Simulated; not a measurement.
Sr2ZnN2 (started from an entry of an open crystallographic database), relaxed with r2SCAN: 4 runs in a plane-wave code, each a calculation of independent-particle optics. It is tetragonal, I4/mmm (No. 139); conventional cell a = 3.854 Å, c = 12.770 Å, 18.96 Å³ an atom. Sr has 5 N at 2.54–2.73 Å; Zn has 2 N at 1.82 Å; N has 1 Zn at 1.82 Å and 5 Sr at 2.54–2.73 Å. The values are computed, spin-unpolarised, and not measurements.

```
Sr Zn N
1.0
    -1.92678    1.92678    6.38478
     1.92678   -1.92678    6.38478
     1.92678    1.92678   -6.38478
Sr Zn N
2 1 2
Direct
  0.34152 0.34152 0.00000
  0.65848 0.65848 0.00000
  0.00000 0.00000 0.00000
  0.14251 0.14251 0.00000
  0.85749 0.85749 0.00000
```

On meshes this coarse, single peaks can be features of the mesh. No local fields, no excitons; the zone sum runs over the cells of the mesh, and ε∞ includes the bands left out of the spectrum. Up to four peaks are listed, those above 15 % of the tallest and inside the complete range; the four can differ from row to row. Rows marked drawn have settings drawn at random (some not listed).

```json
{"functional": "PBE", "k mesh": "8×8×8", "broadening (eV)": "0.1", "scissors (eV)": "0.00", "range (eV)": "0–12", "settings": "chosen", "direct gap on the mesh before scissors (eV)": "0.83", "ε∞ xx": "5.72", "ε∞ yy": "5.72", "ε∞ zz": "9.45", "complete up to (eV)": "12.0", "tallest peaks of mean ε₂ (eV)": "2.90 3.15 4.80 7.35"}
{"functional": "r2SCAN", "k mesh": "8×8×8", "broadening (eV)": "0.1", "scissors (eV)": "0.00", "range (eV)": "0–12", "settings": "chosen", "direct gap on the mesh before scissors (eV)": "1.14", "ε∞ xx": "5.05", "ε∞ yy": "5.05", "ε∞ zz": "8.25", "complete up to (eV)": "12.0", "tallest peaks of mean ε₂ (eV)": "3.15 3.45 5.10 5.45"}
{"functional": "PBE", "k mesh": "8×8×8", "broadening (eV)": "0.1", "scissors (eV)": "0.84 (to HSE06)", "range (eV)": "0–12", "settings": "chosen", "direct gap on the mesh before scissors (eV)": "0.83", "ε∞ xx": "5.05", "ε∞ yy": "5.05", "ε∞ zz": "7.77", "complete up to (eV)": "12.0", "tallest peaks of mean ε₂ (eV)": "3.75 4.00 5.65 8.20"}
{"functional": "PBE", "k mesh": "6×6×6", "broadening (eV)": "0.05", "scissors (eV)": "0.30", "range (eV)": "0–10", "settings": "drawn", "direct gap on the mesh before scissors (eV)": "0.83", "ε∞ xx": "5.45", "ε∞ yy": "5.45", "ε∞ zz": "8.75", "complete up to (eV)": "10.0", "tallest peaks of mean ε₂ (eV)": "3.20 3.50 5.10 5.40"}
```

Run times: 4 timed runs behind this (inputs of 5 atoms) took 41 to 94 s of wall time each, on 2 threads of AMD EPYC 7R13 (Zen 3). Launch command: `dft run input.yaml --threads 2 --pin off --max-ram 20275MiB --backend cpu --events-out ev --progress --plain --runs-dir out`. The hosts were shared, so the times are rough. The program was a development build.
